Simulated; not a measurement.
**Calculated field gradients at the nuclei for Sr3V2O8**

The cell is a computed structure from the Materials Project (it need not be an observed phase), taken as it stands.

```cif
data_Sr3V2O8
_symmetry_space_group_name_H-M 'R-3m:H'
_symmetry_Int_Tables_number 166
_cell_length_a 5.6195
_cell_length_b 5.6195
_cell_length_c 20.1660
_cell_angle_alpha 90.000
_cell_angle_beta 90.000
_cell_angle_gamma 120.000
loop_
_atom_site_label
_atom_site_type_symbol
_atom_site_symmetry_multiplicity
_atom_site_Wyckoff_symbol
_atom_site_fract_x
_atom_site_fract_y
_atom_site_fract_z
Sr1 Sr 6 c 0.0000 0.0000 0.7982
Sr3 Sr 3 a 0.0000 0.0000 0.0000
V V 6 c 0.0000 0.0000 0.5939
O6 O 18 h 0.1664 0.8336 0.5651
O11 O 6 c 0.0000 0.0000 0.3216
```

One atom of each set is listed; the run and its k-mesh use a cell of 13 atoms with edges of 7.46, 7.46, 7.46 Å.

All values are calculated (DFT, r2SCAN, plane waves and PAW, scalar-relativistic, 500 eV cutoff, Γ-centred 5×5×5 k-points, Fermi–Dirac smearing 0.02 eV), not measured.

V_zz is the principal component of the electric field gradient with the largest magnitude, η = (V_xx − V_yy)/V_zz and C_Q = eQV_zz/h.

87Sr: I = 9/2, Q = 305.0 mb; ⁵¹V: I = 7/2, Q = -52.00 mb; ¹⁷O: I = 5/2, Q = -25.58 mb. Q values from Pyykkö, Mol. Phys. 116, 1328 (2018).

Question: What field gradients does the calculation give at each kind of site?

Answer: 

| site | atoms | first shell | V_zz (10²¹ V/m²) | η | C_Q (MHz) |
| --- | --- | --- | --- | --- | --- |
| Sr1 | 2 | 10 O at 2.42–2.87 Å | -10.10 | 0.00 | -74.5 |
| Sr3 | 1 | 6 O at 2.61 Å | -12.16 | 0.00 | -89.7 |
| V | 2 | 4 O at 1.70–1.72 Å | -0.81 | 0.00 | 1.02 |
| O6 | 6 | 1 V at 1.72 Å; also 4 Sr at 2.59–2.87 Å | -1.95 | 0.34 | 1.20 |
| O11 | 2 | 1 V at 1.70 Å; also 1 Sr at 2.42 Å | 0.90 | 0.00 | -0.558 |

An axis of threefold or higher order runs through Sr1, Sr3, V and O11, so V_zz lies along it and η is zero.

The largest force is 0.4 eV/Å, so the atoms aren't at the calculated equilibrium and relaxing them would move these values. Without spin–orbit coupling (the program notes it for Sr) the gradients can shift by some per cent, and by up to a factor of two, as the program warns.

The run took 48 s of wall time (48 s of CPU time) and 1.5 GiB at its peak, on 1 thread of Arm Neoverse V2 (aarch64; 8 cores open to the job, memory cap 2.5 GiB, no GPU), a shared host with a load of 0.5 a core.
